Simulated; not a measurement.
# How settings move the results for ScZn

```
Sc Zn
1.0
     3.35000    0.00000    0.00000
     0.00000    3.35000    0.00000
     0.00000    0.00000    3.35000
Sc Zn
1 1
Direct
  0.00000 0.00000 0.00000
  0.50000 0.50000 0.50000
```

Atoms are numbered in the order listed.

The cell is COD entry 1527719, as deposited and not checked against the literature; nothing was relaxed.

Spin polarisation is left out, and whether a magnetic state lies lower isn't shown here.

Method: DFT, PBE, all-electron LAPW, scalar-relativistic.

Settings: a Γ-centred 10×10×10 k mesh, Fermi–Dirac smearing of 0.03 eV, basis error target 0.5 meV/atom, no spin polarisation. One setting is then changed at a time.

| filling | energy at zero smearing less the base's (meV/atom) | P (GPa) | cutoff chosen (eV) |
| --- | --- | --- | --- |
| Fermi–Dirac 0.03 eV (base) | 0.0 | 0.14 | 231 |
| tetrahedron | ? | – | 231 |
| Gaussian 0.05 eV | -0.1 | 0.15 | 231 |
| Fermi–Dirac 0.01 eV | -0.1 | 0.15 | 231 |
| Fermi–Dirac 0.28 eV | -7.5 | ? | 231 |
| Methfessel–Paxton 0.2 eV | 0.3 | 0.12 | 231 |

Question: Fill in "P (GPa)" for the row "Fermi–Dirac 0.28 eV".

Answer: 0.57.

Question: What belongs in the row "tetrahedron", column "energy at zero smearing less the base's (meV/atom)"?

Answer: -0.5.

Run times: 6 timed runs behind this (inputs of 2 atoms) took 13 to 15 s of wall time each (median 14 s), on one thread of Arm Neoverse V1 (where recorded). Launch command of the longest: `dft run input.yaml --threads 1 --pin off --max-ram 2048MiB --backend cpu --events-out ev --progress --plain --runs-dir out`. Some hosts were shared, so the times are rough. The program was a development build.
